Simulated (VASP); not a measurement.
A run of VASP 6.6.1 is set up as follows.

Contents of POSCAR:

```
Al2O3
1.0
    2.3988000139      1.3849478338      4.4627087000
   -2.3988000139      1.3849478338      4.4627087000
    0.0000000000     -2.7698956675      4.4627087000
Al O
4 6
Direct
    0.6931981500      0.6931981500      0.6931981500
    0.3068018500      0.3068018500      0.3068018500
    0.5000000000      0.5000000000      0.5000000000
    0.0000000000      0.0000000000      0.0000000000
    0.1079725200      0.3960377100      0.7203614700
    0.2796385300      0.8920274800      0.6039622900
    0.6039622900      0.2796385300      0.8920274800
    0.3960377100      0.7203614700      0.1079725200
    0.7203614700      0.1079725200      0.3960377100
    0.8920274800      0.6039622900      0.2796385300
```

The input INCAR.step1:

```
PREC     = Accurate       # precision mode
ENCUT    = 900            # plane-wave cutoff, eV
EDIFF    = 1E-6           # SCF threshold, eV
ISMEAR   = -1             # smearing method
SIGMA    = 0.05           # smearing width, eV
LREAL    = F              # projectors in reciprocal space
LASPH    = T              # aspherical terms in the spheres
NELM     = 80             # most SCF steps
ALGO     = Normal         # electronic algorithm
ISIF     = 2              # what is computed and relaxed
LWAVE    = F              # write WAVECAR
LCHARG   = T              # write CHGCAR
GGA      = PE             # functional
```

Contents of KPOINTS.step1:

```
regular mesh
0
Gamma
  5 5 5
```

Contents of INCAR.step2:

```
PREC     = Accurate       # precision mode
ENCUT    = 900            # plane-wave cutoff, eV
EDIFF    = 1E-6           # SCF threshold, eV
ISMEAR   = 0              # smearing method
SIGMA    = 0.05           # smearing width, eV
LREAL    = F              # projectors in reciprocal space
LASPH    = T              # aspherical terms in the spheres
NELM     = 80             # most SCF steps
ALGO     = Normal         # electronic algorithm
ISIF     = 2              # what is computed and relaxed
LWAVE    = F              # write WAVECAR
LCHARG   = F              # write CHGCAR
GGA      = PE             # functional
ICHARG   = 11             # starting density
```

File KPOINTS.step2:

```
path GLB1,BZGX,QFP1Z,LP
20
line-mode
reciprocal
 0.0000000000  0.0000000000  0.0000000000  G
 0.5000000000  0.0000000000  0.0000000000  L

 0.5000000000  0.0000000000  0.0000000000  L
 0.5000000000  0.2308730922 -0.2308730922  B1

 0.7691269078  0.5000000000  0.2308730922  B
 0.5000000000  0.5000000000  0.5000000000  Z

 0.5000000000  0.5000000000  0.5000000000  Z
 0.0000000000  0.0000000000  0.0000000000  G

 0.0000000000  0.0000000000  0.0000000000  G
 0.3654365461  0.0000000000 -0.3654365461  X

 0.6345634539  0.3654365461  0.0000000000  Q
 0.5000000000  0.5000000000  0.0000000000  F

 0.5000000000  0.5000000000  0.0000000000  F
 0.6345634539  0.6345634539  0.2308730922  P1

 0.6345634539  0.6345634539  0.2308730922  P1
 0.5000000000  0.5000000000  0.5000000000  Z

 0.5000000000  0.0000000000  0.0000000000  L
 0.7691269078  0.3654365461  0.3654365461  P
```

Potentials or basis: VASP PAW PBE potentials, release 64 (Al, O).

Command:

```sh
$ cat potpaw_PBE.64/Al/POTCAR potpaw_PBE.64/O/POTCAR > POTCAR
$ cp INCAR.step1 INCAR
$ cp KPOINTS.step1 KPOINTS
$ mpirun -np 1 vasp_std > vasp.out
$ cp INCAR.step2 INCAR
$ cp KPOINTS.step2 KPOINTS
$ mpirun -np 1 vasp_std > vasp.out
```

(1) Estimate the band gap on the k mesh.

(2) Estimate the band gap along the path.

Results:

(1) 6.07 eV, indirect (least direct gap 6.09 eV).

(2) 6.07 eV, indirect (least direct gap 6.09 eV).

Caveat: the log is that of the step along the path at fixed density, whose energy, stress, charges and moments have no meaning.

The PBE band structure behind this (10 atoms in its input) took 13 min on one MPI rank of Intel Xeon Platinum 8559C (Emerald Rapids). The host was shared with other jobs, which can slow a run.
